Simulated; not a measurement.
# InRh: the effect of functional

InRh:

```xyz
2
Lattice="3.2587 0.0000 0.0000 0.0000 3.2587 0.0000 0.0000 0.0000 3.2587" Properties=species:S:1:pos:R:3 pbc="T T T"
In    1.6293    1.6293    1.6293
Rh    0.0000    0.0000    0.0000
```

The cell isn't the ideal one: volume scaled by 1.06.

Alike in all runs:

```yaml
Program: an electronic-structure code
Task: single point
Potentials_or_basis: built-in PAW
k_mesh: 8 × 8 × 8
Occupations: fermi-dirac, width 0.05 eV
Spin: no spin polarisation
```

Question: One run gave: pressure -13.8 GPa. Which functional did it use?
A. PBEsol
B. LDA
C. r2SCAN

Answer: B.

| functional | cutoff | pressure (GPa) |
| --- | --- | --- |
| LDA | 420 eV (not typed: the program's choice for these potentials) | -13.8 |
| PBEsol | 420 eV (not typed: the program's choice for these potentials) | -9.6 |
| r2SCAN | 500 eV (not typed: the program's choice for these potentials) | -7.6 |

Caveats: the PAW data sets come from PBE, with cores solved anew for the run's functional, which leaves a small shift of forces and pressure.

Wall time of the runs with 2 atoms in the input: PBEsol single point, 4.4 s; LDA single point, 4.5 s; r2SCAN single point, 7.6 s. They ran on 2 threads of Intel Xeon at 2.5 GHz (Skylake/Cascade Lake). Each time covers all that its run computed. The hosts were shared with other jobs. The program was a development build.
